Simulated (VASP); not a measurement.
A calculation with VASP 6.6.1 of CaH2O2 (Portlandite) (ASE script, structure from a POSCAR):

run.py

```python
from ase.calculators.vasp import Vasp
from ase.dft.bandgap import bandgap
from ase.io import read

atoms = read('POSCAR')
calc = Vasp(
    directory='calc',
    xc='pbesol',
    pp='PBE',
    setups='gw',
    prec='Accurate',
    encut=550,
    ediff=1e-07,
    ismear=0,
    sigma=0.1,
    lreal=False,
    lasph=True,
    nelm=60,
    algo='Fast',
    isif=2,
    lwave=False,
    lcharg=True,
    lelf=True,
    lvhar=True,
    kpts=[9, 9, 6],
    gamma=True,
)
atoms.calc = calc

print('energy (eV):', atoms.get_potential_energy())
print('free energy (eV):', atoms.get_potential_energy(force_consistent=True))
print('forces (eV/A):')
print(atoms.get_forces())
print('stress (eV/A^3, Voigt):', atoms.get_stress())
print('Fermi level (eV):', calc.get_fermi_level())
gap, top, bottom = bandgap(calc)
print('band gap (eV):', gap, 'from (spin, k, band)', top, 'to', bottom)
```

POSCAR

```
CaH2O2
1.0
    3.5890000000      0.0000000000      0.0000000000
   -1.7945000000      3.1081651742      0.0000000000
    0.0000000000      0.0000000000      4.9110000000
Ca O H
1 2 2
Direct
    0.0000000000      0.0000000000      0.0000000000
    0.6666666667      0.3333333333      0.2341000000
    0.3333333333      0.6666666667      0.7659000000
    0.6666666667      0.3333333333      0.4285000000
    0.3333333333      0.6666666667      0.5715000000
```

Potentials or basis: VASP PAW PBE potentials, release 64 (Ca_sv_GW, O_GW, H_GW).

Command:

```console
$ python run.py
```

Problem. Write the same calculation in another form: native input, structure from a POSCAR.

Solution. As run:

Contents of INCAR:

```
SYSTEM = CaH2O2
  PREC = Accurate
  ENCUT = 550
  EDIFF = 1E-7
  ISMEAR = 0
  SIGMA = 0.1
  LREAL = .FALSE.
  LASPH = .TRUE.
  NELM = 80
  ALGO = Fast
  ISIF = 2
  LWAVE = .FALSE.
  LCHARG = .FALSE.
  GGA = PS
  NBANDS = 20
```

Contents of KPOINTS:

```
Automatic mesh
0
G
  9 9 6
  0 0 0
```

Contents of POSCAR:

```
CaH2O2
3.589
    1.000000000000      0.000000000000      0.000000000000
   -0.500000000000      0.866025403789      0.000000000000
    0.000000000000      0.000000000000      1.368347729172
Ca O H
1 2 2
Direct
    0.0000000000      0.0000000000      0.0000000000
    0.6666666667      0.3333333333      0.2341000000
    0.3333333333      0.6666666667      0.7659000000
    0.6666666667      0.3333333333      0.4285000000
    0.3333333333      0.6666666667      0.5715000000
```

Potentials or basis: VASP PAW PBE potentials, release 64 (Ca_sv_GW, O_GW, H_GW).

Launch:

```sh
$ cat potpaw_PBE.64/Ca_sv_GW/POTCAR potpaw_PBE.64/O_GW/POTCAR potpaw_PBE.64/H_GW/POTCAR > POTCAR
$ mpirun -np 1 vasp_std > vasp.out
```

Both were run:

|  | ASE script, structure from a POSCAR | native input, structure from a POSCAR |
| --- | --- | --- |
| Pressure | -0.2 GPa | -0.2 GPa |
| Largest force | 1.157 eV/Å | 1.159 eV/Å |
| Band gap on the k mesh | 4.09 eV, direct | 4.09 eV, direct |

Keys that steer only the numerical path or the files written may differ.

Caveat: the PAW data sets were made with another functional, which shifts forces and pressure a little; an odd mesh through Γ misses points on the zone boundary, where band edges often lie.

Run times: of two timed runs behind this (PBEsol single point; inputs of 5 atoms), the shorter took 44 s of wall time and the longer 48 s, on one MPI rank of Intel Xeon 6975P-C (Granite Rapids). The hosts were shared, so the times are rough.
